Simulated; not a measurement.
CrAgS2:

```
Ag Cr S
1.0
     1.74870    1.00961    6.82700
    -1.74870    1.00961    6.82700
     0.00000   -2.01922    6.82700
Ag Cr S
1 1 2
Direct
  0.84400 0.84400 0.84400
  0.00000 0.00000 0.00000
  0.26590 0.26590 0.26590
  0.72870 0.72870 0.72870
```

- Program: an electronic-structure code
- Task: relaxation of cell and atoms
- Functional: RPBE
- Potentials or basis: built-in PAW
- Cutoff: 420 eV (not typed: the program's choice for these potentials)
- k mesh: 9 × 9 × 9
- Occupations: fermi-dirac, width 0.05 eV
- Spin: collinear spin, ferromagnetic start
- Starting moments: [0.0, 3.0, 0.0, 0.0] μB

At the start: volume 18.08 Å³/atom.

Q: How do energy, volume and symmetry change on relaxing?

A: It ends after 6 steps and the volume is 19.23 Å³/atom (+6.4 %); space group R3m (No. 160, to 0.05 Å); moment 3.00 μB per cell.

Step by step:
| step | energy change (eV) | largest force (eV/Å) | volume (Å³) |
| --- | --- | --- | --- |
| 1 | 0.0000 | 0.5097 | 72.32 |
| 2 | -0.0690 | 0.2059 | 76.44 |
| 3 | -0.0763 | 0.0948 | 76.89 |
| 4 | -0.0771 | 0.0337 | 76.90 |
| 5 | -0.0772 | 0.0087 | 76.92 |
| 6 | -0.0786 | 0.0087 | 76.92 |

Final structure:
```yaml
crystal:
  lattice:
    - [1.79705, 1.03753, 6.87589]
    - [-1.79705, 1.03753, 6.87589]
    - [0.00000, -2.07505, 6.87589]
  atoms:
    - { symbol: Ag, position: [0.84541, 0.84541, 0.84541] }
    - { symbol: Cr, position: [0.99938, 0.99938, 0.99938] }
    - { symbol: S, position: [0.26767, 0.26767, 0.26767] }
    - { symbol: S, position: [0.72614, 0.72614, 0.72614] }
```

Caveat: the plane-wave basis is chosen anew once the cell has moved, so the energies of steps on either side of that aren't comparable; a cell with one magnetic atom can't hold antiferromagnetic order, which such compounds often take; the PAW data sets come from PBE, with cores solved anew for the run's functional, which leaves a small shift of forces and pressure.

The RPBE cell relaxation behind this (4 atoms in its input) took 67 s of wall time on 2 threads of Intel Xeon 6975P-C (Granite Rapids), with a peak memory of 0.64 GiB. The command was `dft run input.yaml --threads 2 --pin off --max-ram 5632MiB --backend cpu --events-out ev --progress --plain --runs-dir out`. The host was shared, and the program was a development build.
